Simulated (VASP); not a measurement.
## ZrH under changes of volume

One of the cells (13.268 Å³/atom); the others are scaled copies at fixed shape and fractional positions:

```
Zr H
1.0
     3.26427    0.00000    0.00000
     0.00000    3.26427    0.00000
     0.00000    0.00000    4.98077
Zr H
2 2
Direct
  0.50000 0.00000 0.50000
  0.00000 0.50000 0.00000
  0.00000 0.00000 0.25000
  0.00000 0.00000 0.75000
```

* Program: VASP 6.6.1
* Functional: PBE
* Potentials or basis: VASP PAW PBE potentials, release 64 (Zr_sv, H)
* Cutoff: 520 eV
* k mesh: 8 × 8 × 6
* Occupations: fermi-dirac, width 0.05 eV
* Spin: no spin polarisation

```csv
volume (Å³/atom),energy over the lowest point (meV/atom),pressure (GPa)
12.227,24.31,9.2
12.488,11.59,6.2
12.748,?,?
13.268,0.00,-1.3
13.528,3.66,-3.4
13.788,10.50,-5.2
```

Problem. What does the run at 12.748 Å³/atom give?

Solution. Energy over the lowest point 3.59 meV/atom; pressure 3.5 GPa.

Worked out: A Birch-Murnaghan fit of order 3 (a polynomial in V^(-2/3)) to the other rows has its minimum at 13.13 Å³/atom with B0 = V·E''(V) = 115 GPa and B' = 3.8 at fixed shape and positions, which overstates the stiffness. It gives 3.60 meV/atom at 12.748 Å³/atom, against the run's 3.59, and -dE/dV = 3.6 GPa, against 3.5.

Energies are extrapolated to zero smearing.

Cost: 6 timed runs behind this (PBE equation of state; inputs of 4 atoms) took 29 to 54 s of wall time each (median 34 s), on one MPI rank of Intel Xeon Platinum 8488C (Sapphire Rapids). Launch command: `mpirun -np 1 vasp_std > vasp.out`. The hosts were shared with other jobs, which can slow a run.
